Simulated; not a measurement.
## A run on Hf$_{3}$N$_{2}$ that went wrong

Intended: Hf$_{3}$N$_{2}$, PBEsol, plane waves and PAW. The input:

```yaml
crystal:
  lattice:
    - [1.5994260774, 0.9234290764, 7.7548432223]
    - [-1.5994260774, 0.9234290764, 7.7548432223]
    - [0.0, -1.8468581527, 7.7548432223]
  atoms:
    - { symbol: Hf, position: [0.77941866, 0.77941866, 0.77941866] }
    - { symbol: Hf, position: [0.22058134, 0.22058134, 0.22058134] }
    - { symbol: Hf, position: [0.0, 0.0, 0.0] }
    - { symbol: "N", position: [0.61191553, 0.61191553, 0.61191553] }
    - { symbol: "N", position: [0.38808447, 0.38808447, 0.38808447] }
basis:
  ecutwfc: 420
kpoints:
  mp_grid: { grid: [12, 12, 12] }
hamiltonian:
  xc: scan2
scf:
  occupations: { method: gaussian, width: 0.1 }
output:
  forces: true
  stress: true
  eigenvalues: true
```

Command:

```bash
dft run input.yaml --threads 1 --pin off --max-ram 2560MiB --backend cpu --events-out ev --progress --plain --runs-dir out
```

The program printed:

```text
Error: YAML parse error: error: line 17 column 7: hamiltonian.xc: unknown variant `scan2`, expected one of `lda`, `lda-pw`, `pw92`, `pbe`, `pbesol`, `rpbe`, `revpbe`, `blyp`, `pbe0`, `revpbe0`, `b3lyp`, `b3lyp5`, `hse06`, `wpbeh`, `hiss`, `lc_wpbe`, `cam_b3lyp`, `hf`, `r2scan`, `r2scanh`, `r2scan0`, `r2scan50`
  --> <input>:17:7
   |
15 |   mp_grid: { grid: [12, 12, 12] }
16 | hamiltonian:
17 |   xc: scan2
   |       ^ hamiltonian.xc: unknown variant `scan2`, expected one of `lda`, `lda-pw`, `pw92`, `pbe`, `pbesol`, `rpbe`, `revpbe`, `blyp`, `pbe0`, `revpbe0`, `b3lyp`, `b3lyp5`, `hse06`, `wpbeh`, `hiss`, `lc_wpbe`, `cam_b3lyp`, `hf`, `r2scan`, `r2scanh`, `r2scan0`, `r2scan50`
18 | scf:
19 |   occupations: { method: gaussian, width: 0.1 }
   |
```

Question: What is the cause?
A. A cutoff far under the potentials' need
B. A functional's name that the program doesn't know
C. Cartesian positions typed as fractional ones
D. Lattice vectors in bohr read as angstrom
E. A smearing wider than the gap allows

Answer: B. The name isn't in the program's list. The cure is a listed name.

Fix:

```diff
 hamiltonian:
-  xc: scan2
+  xc: pbesol
```

With the mended input the run converges and gives no gap, a pressure of -2.17 GPa.

Time of the mended run: 25 s on 1 thread of Oxide Virtual Turin-like Processor (Zen 5), with other jobs on the host, peak memory 0.74 GiB.